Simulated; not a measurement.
Mn3Si: the effect of functional

The system is Mn3Si.

```
CELL_PARAMETERS angstrom
0.00000 2.84180 2.84180
2.84180 0.00000 2.84180
2.84180 2.84180 0.00000
ATOMIC_POSITIONS crystal
Mn 0.75000 0.75000 0.75000
Mn 0.25000 0.25000 0.25000
Mn 0.50000 0.50000 0.50000
Si 0.00000 0.00000 0.00000
```

The cell isn't the ideal one: volume scaled by 0.98.

Alike in all runs:

- Program: an electronic-structure code
- Task: single point
- Potentials or basis: all-electron LAPW, scalar-relativistic
- Cutoff: 287 eV (chosen from the basis error)
- Basis error allowed: 0.002 eV/atom
- k mesh: 8 × 8 × 8
- Occupations: fermi-dirac, width 0.05 eV
- Spin: collinear spin, ferromagnetic start
- Starting moments: [4.0, 4.0, 4.0, 0.0] μB

**Question.** One run gave: pressure -20.4 GPa; moment 1.06 μB. Which functional did it use?
A. PBEsol
B. LDA
C. r2SCAN

**Answer.** B.

```csv
functional,pressure (GPa),moment (μB)
LDA,-20.4,1.06
PBEsol,-12.5,1.02
r2SCAN,-3.7,1.00
```

Caveats: the starting moments weren't kept.

Wall-clock times with 4 atoms in the input: PBEsol single point, 20 s; LDA single point, 21 s; r2SCAN single point, 2.1 min. They ran on 4 threads of Arm Neoverse V1. The times give a sense of scale, and aren't a controlled comparison. The hosts were shared, so the times are rough. The program was a development build.
